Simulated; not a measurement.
**LaGaO3: a single-point run**

The task is a single-point run on LaGaO3. The structure is shown as the input types it.

Program: an electronic-structure code. Level of theory: density functional or hybrid calculation with the settings of its input, plane waves (as first typed). These are calculated values, not measurements.

### 1 The system as given

Symmetry: Pm-3m, No. 221, cubic system. Conventional cell: a = 3.878 Å, b = 3.878 Å, c = 3.878 Å, α = 90.00°, β = 90.00°, γ = 90.00°. La (site symmetry m-3m) has 12 O at 2.74 Å as nearest neighbours. Ga (site symmetry m-3m) is surrounded by 6 O at 1.94 Å. O (site symmetry 4/mmm) is surrounded by 2 Ga at 1.94 Å and 4 La at 2.74 Å.

Structure file:

```xyz
5
Lattice="3.8782 0.0000 0.0000 0.0000 3.8782 0.0000 0.0000 0.0000 3.8782" Properties=species:S:1:pos:R:3 pbc="T T T"
La    1.9391    1.9391    1.9391
Ga    0.0000    0.0000    0.0000
O     0.0000    1.9391    0.0000
O     0.0000    0.0000    1.9391
O     1.9391    0.0000    0.0000
```

### 2 Input and run

File input.yaml:

```yaml
crystal:
  lattice:
    - [3.8781520801, 0.0, 0.0]
    - [0.0, 3.8781520801, 0.0]
    - [0.0, 0.0, 3.8781520801]
  atoms:
    - { symbol: La, position: [0.5, 0.5, 0.5] }
    - { symbol: Ga, position: [0.0, 0.0, 0.0] }
    - { symbol: O, position: [0.0, 0.5, 0.0] }
    - { symbol: O, position: [0.0, 0.0, 0.5] }
    - { symbol: O, position: [0.5, 0.0, 0.0] }
kpoints:
  mp_grid: { grid: [4, 4, 4] }
hamiltonian:
  xc: pbe
scf:
  occupations: { method: fixed }
  n_extra_bands: 5
  max_iter: 69
output:
  forces: true
  stress: true
  eigenvalues: true
basis:
  ecutrho_ratio: 2
```

Run with:

```bash
dft run input.yaml --threads 4 --pin off --max-ram 4608MiB --backend cpu --events-out ev --progress --plain --runs-dir out
```

**Question.** How will this run end, and is anything wrong with its input?

This run ends as converged, with warnings (cutoff below recommended). Its log warns: «basis.ecutrho_ratio = 2 (ecutrho = 840 eV) is below the records' recommended 1680 eV»

Look at the input: basis.ecutrho_ratio is 2. The density cutoff must be at least four times the energy cutoff of the waves.

Run again and compare: delete basis.ecutrho_ratio (the default then holds).

Of two timed runs behind this (inputs of 5 atoms), the shorter took 0.96 s of wall time and the longer 1 s, on 4 threads of Arm Neoverse N1. Among them: PBE single point, 0.96 s. The hosts were shared, so the times are rough. The program was a development build.
